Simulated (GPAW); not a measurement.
The system is BiClO.

```
Bi Cl O
1.0
     3.88551    0.00000    0.00000
     0.00000    3.88551    0.00000
     0.00000    0.00000    7.34890
Bi Cl O
2 2 2
Direct
  0.00000 0.50000 0.67096
  0.50000 0.00000 0.32904
  0.50000 0.00000 0.85280
  0.00000 0.50000 0.14720
  0.50000 0.50000 0.50000
  0.00000 0.00000 0.50000
```

Base run:

| Quantity | Value |
| --- | --- |
| Program | GPAW 26.7.0 |
| Functional | r2SCAN |
| Potentials or basis | GPAW PAW data sets (gpaw-data 1.2.1) |
| Cutoff | 800 eV |
| Basis | pw |
| k mesh | 5 × 5 × 3 |
| Occupations | fermi-dirac, width 0.05 eV |
| Spin | no spin polarisation |

Its results: band gap on the k mesh 3.14 eV, indirect (least direct gap 3.61 eV); pressure 1.4 GPa; largest force 0.044 eV/Å.

Q: The run is repeated on the same cell with these changes: functional from r2SCAN to LDA; potentials or basis from GPAW PAW data sets (gpaw-data 1.2.1) to the program's PAW data sets (release 1.2.1) made for this functional. What comes out?

A: Band gap on the k mesh 2.57 eV, indirect (least direct gap 3.01 eV); pressure -3.5 GPa; largest force 0.156 eV/Å.

Caveats: spin-orbit coupling is left out, which as a rule narrows the gap of such compounds by several tenths of an eV; the mesh misses the band edges, which the band path finds closer together; the PAW data sets were made with another functional, which shifts forces and pressure a little (some runs).

Not every run made on this cell is shown here.

Wall times with 6 atoms in the input: LDA band structure, 7.3 min on one thread of Arm Neoverse V2; r2SCAN band structure, 16 min on one thread of AMD EPYC 7R43 (Zen 3). Each time covers all that its run computed. The hosts were shared with other jobs, which can slow a run.
